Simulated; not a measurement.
NiHg, DFT, LDA, all-electron LAPW, scalar-relativistic, run on 1 thread of Arm Neoverse V1 on a shared host.

The cell is the one relaxed in the Materials Project (mp-1057320), not relaxed further here; entries there can be hypothetical. The listed cell was then made from it by scaling, straining or moving an atom.

Command: `dft run input.yaml --threads 1 --pin off --max-ram 2048MiB --backend cpu --events-out ev --progress --plain --runs-dir out`

```yaml
crystal:
  lattice:
    - [3.1425134834, 0.0, 0.0]
    - [0.0, 3.1425134834, 0.0]
    - [0.0, 0.0, 3.3010293642]
  atoms:
    - { symbol: Ni, position: [0.5, 0.5, 0.5] }
    - { symbol: Hg, position: [0.0, 0.0, 0.0] }
kpoints:
  mp_grid: { grid: [11, 11, 10] }
scf:
  occupations: { method: fermi_dirac, width: 0.05 }
hamiltonian:
  xc: lda
  pseudopotentials: { kind: all_electron, lapw: { basis_error: 0.00025 } }
output:
  forces: true
  stress: true
  eigenvalues: true
```

How large is the problem that the program sets up?

126 irreducible k-points, 389 plane waves at Γ, 38 bands.

Estimate the wall time.

60 s of wall time for 11 SCF iterations. Times on shared machines scatter by tens of per cent.

And the same cell and mesh by frozen-core PAW, asked for forces, stress, eigenvalues, efg, write_density, write_potential, elf, on the same hardware?

9 s.
